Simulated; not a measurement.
LiTi₂O₄: do the settings matter for the field gradients?

Cell: a computed structure from the Materials Project (it need not be an observed phase), atoms as given.

Space group Fd-3m:1 (No. 227); a = 8.3959 Å.

```csv
site,Wyckoff,site symmetry,x,y,z
Li,8b,-43m,0.2500,0.2500,0.7500
Ti,16c,.-3m,0.6250,0.6250,0.1250
O,32e,.3m,0.3872,0.6128,0.1128
```

One atom of each set is listed; the run and its k-mesh use a cell of 14 atoms with edges of 5.94, 5.94, 5.94 Å.

Reference run. Level of theory: DFT, PBE, plane waves and PAW (field gradients read without the response of the frozen cores, which leaves them typically 4 to 6 % off), scalar-relativistic, 420 eV cutoff, Γ-centred 5×5×5 k-points, Fermi–Dirac smearing 0.05 eV.

Question: The input is changed as follows: `scf.occupations.method`: fermi_dirac → gaussian; `scf.occupations.width`: 0.05 → 0.3. What happens to V_zz (10²¹ V/m²) and η?

Answer: 

```csv
site,V_zz reference,η reference,V_zz changed,η changed
Ti,0.35,0.00,0.26,0.00
O,0.24,0.00,0.20,0.00
```

The largest change of V_zz is on Ti, from 0.35 to 0.26. Sites without a gradient aren't listed. SCF iterations: 6 and 6. In the changed run the smearing of 0.30 eV is wide against a gap of 0.0 eV, so its values aren't converged ones.

On the reference run: With no gap above 0.1 eV, as in a metal, the gradients converge slowly in k; expect changes of a tenth or more on a denser mesh. Semilocal functionals can leave a metal where correlation in the d or f shell opens a gap in the real compound, and that would change the values at and beside Ti.

Two timed runs behind this (inputs of 14 atoms) needed 6.1 s of wall time each, on one thread of Intel Xeon Platinum 8488C (Sapphire Rapids). Launch command: `dft run input.yaml --threads 1 --pin off --max-ram 3072MiB --backend cpu --events-out ev --progress --plain --runs-dir out`. The hosts were shared with other jobs. The program was a development build.
